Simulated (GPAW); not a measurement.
Runs of GPAW 26.7.0 on Os. It takes space group P6_3/mmc (No. 194, hexagonal). The conventional cell has a = 2.734 Å, b = 2.734 Å, c = 4.320 Å, α = 90.00°, β = 90.00°, γ = 120.00°. Os (site symmetry -6m2) has 12 Os at 2.68 to 2.73 Å as nearest neighbours. 

```csv
task,level,potentials or basis,spin,U,cell,optimizer,fmax,max steps,eigensolver,band path,gap on the mesh (eV),pressure (GPa),relaxed volume (Å³/atom)
relaxation of cell and atoms,r2SCAN+D3(BJ),"GPAW PAW data sets (gpaw-data 1.2.1), pw",off,-,relaxed,FIRE,0.05 eV/Å,40,-,-,none,0.5,13.79
relaxation of cell and atoms,WC,"PAW data sets generated in the run's folder for this functional, pw",off,-,relaxed,BFGS,0.02 eV/Å,40,-,-,none,0.0,(a)
relaxation of cell and atoms,BLYP,"PAW data sets generated in the run's folder for this functional, pw",off,-,relaxed,LBFGS,0.02 eV/Å,60,davidson,-,none,0.0,14.74
band structure,BLYP,"PAW data sets generated in the run's folder for this functional, pw","SOC, no magnetisation",-,as given,-,-,-,davidson,"GMKGALHA,LM,KH",-,20.8,-
band structure,OLYP,"PAW data sets generated in the run's folder for this functional, pw","SOC, no magnetisation",-,as given,-,-,-,davidson,"GMKGALHA,LM,KH",-,-2.5,-
band structure,PBE+U,"GPAW PAW data sets (gpaw-data 1.2.1), pw",off,Os d U = 5.3 eV,as given,-,-,-,-,"GMKGALHA,LM,KH",-,(c),-
relaxation of cell and atoms,AM05+D4,"PAW data sets generated in the run's folder for this functional, pw",off,-,relaxed to 2 GPa,LBFGS,0.02 eV/Å,40,-,-,none,2.0,-
band structure,LDA,"PAW data sets generated in the run's folder for this functional, pw",off,-,as given,-,-,-,-,"GMKGALHA,LM,KH",-,(b),-
relaxation of cell and atoms,BLYP+D4,"PAW data sets generated in the run's folder for this functional, pw",off,-,relaxed,BFGS,0.01 eV/Å,40,davidson,-,none,0.0,14.18
```

Alike in all rows: k mesh 8 × 8 × 5; cutoff (eV) 600; smearing fermi-dirac 0.05 eV.

**Question.** Fill in the values left out.

**Answer.** (a) 13.88; (b) -13.2; (c) -5.9.

Caveats: the real-space grid changes only in steps as the cell moves (some runs); pairwise dispersion overbinds metals, which lowers pressure and volume (some runs); spin-orbit coupling was added after a scalar SCF, so levels and gaps hold it while energy, forces, pressure and moments don't (some runs); this program's spin-orbit splittings come out too wide for heavy elements (some runs); spin-orbit coupling is left out, which moves the levels of the heavy elements (some runs); the PAW data sets were made with another functional, which shifts forces and pressure a little (some runs); so large a pressure means that the cell lies far from this level's equilibrium, or that cutoff or potentials fall short (some runs).

A k mesh can miss the band edges, and rows without SOC leave out spin-orbit coupling on Os.

A gap of «none» marks a metal or a gap under the smearing width.

Time and hardware: 9 timed runs behind this (inputs of 2 atoms) took 31 s to 4.9 min of wall time each (median 42 s), on one thread of Arm Neoverse V1 or Arm Neoverse V2. For example: BLYP band structure, 31 s; OLYP band structure, 32 s; PBE+U band structure, 39 s; AM05+D4 cell relaxation, 55 s; BLYP+D4 cell relaxation, 56 s; r2SCAN+D3(BJ) cell relaxation, 4.9 min. This isn't a like-for-like benchmark. The hosts were shared, so the times are rough.
